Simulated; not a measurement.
## Swapping elements in the structure of InAs

Method: DFT PBE, scalar-relativistic, plane waves, PAW. Settings: 420 eV cutoff, 12×12×6 k-mesh, Gaussian smearing of 0.10 eV, no spin polarisation.

The relaxed crystal:

Space group P6_3mc (No. 186). a = 4.365 Å, b = 4.365 Å, c = 7.173 Å, α = 90.00°, β = 90.00°, γ = 120.00°
| atom | site | symmetry | x | y | z |
| --- | --- | --- | --- | --- | --- |
| In | 2b | 3m. | 0.6667 | 0.3333 | 0.5005 |
| As | 2b | 3m. | 0.6667 | 0.3333 | 0.8750 |

Each substitution replaces an element on all its sites; cell and atoms are then relaxed within the symmetry of the start. The crystals needn't be the stable forms of their compositions. Lengths are those of the primitive cell. Mesh and smearing follow each crystal's size and gap, and all runs are without spin polarisation.

Spin-orbit coupling is left out, which matters for the bands and energies of heavy elements.

Q: Give the relaxed structure after As→N, In→Al.

A:
Space group P6_3mc (No. 186). a = 3.131 Å, b = 3.131 Å, c = 5.017 Å, α = 90.00°, β = 90.00°, γ = 120.00°
```csv
atom,site,symmetry,x,y,z
Al,2b,3m.,0.6667,0.3333,0.4970
N,2b,3m.,0.6667,0.3333,0.8785
```
Symmetry: P6_3mc, No. 186, hexagonal system. Conventional cell: a = 3.131 Å, b = 3.131 Å, c = 5.017 Å, α = 90.00°, β = 90.00°, γ = 120.00°. Al (site symmetry 3m) is surrounded by 4 N at 1.90 to 1.91 Å. N (site symmetry 3m) is surrounded by 4 Al at 1.90 to 1.91 Å.

Q: Give the relaxed structure after In→B.

A:
Space group P6_3mc (No. 186). a = 3.384 Å, b = 3.384 Å, c = 5.601 Å, α = 90.00°, β = 90.00°, γ = 120.00°
```
atom site symmetry x y z
   B    2b       3m.  0.6667  0.3333  0.5006
  As    2b       3m.  0.6667  0.3333  0.8749
```
It takes space group P6_3mc (No. 186, hexagonal). The conventional cell has a = 3.384 Å, b = 3.384 Å, c = 5.601 Å, α = 90.00°, β = 90.00°, γ = 120.00°. B (site symmetry 3m) is surrounded by 4 As at 2.08 to 2.10 Å. As (site symmetry 3m) has 4 B at 2.08 to 2.10 Å as nearest neighbours.

Cost: 8 of the runs behind this (inputs of 4 atoms) took 3.7 s to 3.2 min of wall time each (median 14 s), on 1 to 2 threads of various AMD EPYC, Arm Neoverse and Intel Xeon processors. Launch command of the longest: `dft run input.yaml --threads 1 --pin off --max-ram 2560MiB --backend cpu --events-out ev --progress --plain --runs-dir out`. The hosts were shared, so the times are rough. The program was a development build.
